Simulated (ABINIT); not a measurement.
The system is AlAs.

```xyz
2
Lattice="0.0000 2.8304 2.8304 2.8304 0.0000 2.8304 2.8304 2.8304 0.0000" Properties=species:S:1:pos:R:3 pbc="T T T"
As    4.2456    4.2456    4.2456
Al    0.0000    0.0000    0.0000
```

Base run:

| Quantity | Value |
| --- | --- |
| Program | ABINIT 10.8.3 (patched build) |
| Functional | HSE06 |
| Potentials or basis | SG15 NC PBE v1.2 |
| Cutoff | 816 eV |
| k mesh | 6 × 6 × 6 |
| Occupations | fermi-dirac, width 0.05 eV |
| Spin | no spin polarisation |

Its results: band gap on the k mesh 2.16 eV, indirect (least direct gap 2.93 eV).

Question: After a change of settings the same cell gave: band gap on the k mesh 2.89 eV, indirect (least direct gap 3.84 eV). Which change was it?
A. share of exact exchange from 0.25 to 0.5
B. share of exact exchange from 0.25 to 0.15
C. share of exact exchange from 0.25 to 0.05
D. share of exact exchange from 0.25 to 0.35

Answer: A.

Caveats: exact exchange is summed on a coarse mesh, which widens gaps by tenths of an eV; Libxc's HSE differs a little from that of other programs.

Runs at the PBE level aren't shown here.

Time and hardware: 5 timed runs behind this (HSE06 single point; inputs of 2 atoms) needed 5.7 to 11 min of wall time each (median 8.8 min), on 4 MPI ranks of Arm Neoverse V1. Launch command: `mpirun --bind-to none -np 4 abinit run.abi > log 2>&1`. The hosts were shared with other jobs.
